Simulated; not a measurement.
**In$_{2}$Pt: what symmetry allows forces and stress to be**

```xyz
3
Lattice="0.0000 3.1820 3.1820 3.1820 0.0000 3.1820 3.1820 3.1820 0.0000" Properties=species:S:1:pos:R:3 pbc="T T T"
In    1.5910    1.5910    1.5910
In    4.7730    4.7730    4.7730
Pt    0.0900    0.0000    0.0000
```

Method: DFT PBE, scalar-relativistic, plane waves, PAW.

Cutoff 420 eV; k points 10×10×10 on the computed 3-atom cell (Γ-centred); Gaussian smearing, width 0.10 eV; no spin polarisation.

This distorted cell has space group I4mm, with 8 operations.

**Question.** Without a calculation: in which directions can each atom feel a force?

**Answer.** A force must be left unchanged by every operation that keeps its atom in place, so it lies in the space that those operations leave fixed. Atoms that the group maps onto each other feel forces of one size.
```
atom site symmetry operations at the site equivalent to atom allowed force (Cartesian)
 In1           2mm.                       4                   1   along (1.00, 0.00, 0.00)
 In2           2mm.                       4                   1   along (1.00, 0.00, 0.00)
 Pt3            4mm                       8                   3   along (1.00, 0.00, 0.00)
```

That leaves 2 independent force components of 9, tied by 1 condition that the forces sum to zero, so 1 remains. A relaxation in this cell that keeps the symmetry moves the atoms in these directions alone.

**Question.** And the stress tensor?

**Answer.** It must be invariant under the point group, which leaves 2 independent components: yz, xz, xy vanish; yy = zz.

**Question.** Do the computed values obey this?

**Answer.** Yes. Forces (eV/Å):
```
In1  0.371  0.000  0.000
In2  0.371  0.000  0.000
Pt3 -0.742  0.000  0.000
```

Stress (GPa, compression positive, xx yy zz yz xz xy): 5.63 5.99 5.99 0.00 0.00 0.00. The program imposes the same operations on density, forces and stress, so this confirms the analysis and is no independent test of the calculation.

Spin–orbit coupling is left out, which can shift energies with elements as heavy as these.

Cost: the PBE single point behind this (3 atoms in its input) took 28 s of wall time on one thread (processor not recorded). The program was a development build.
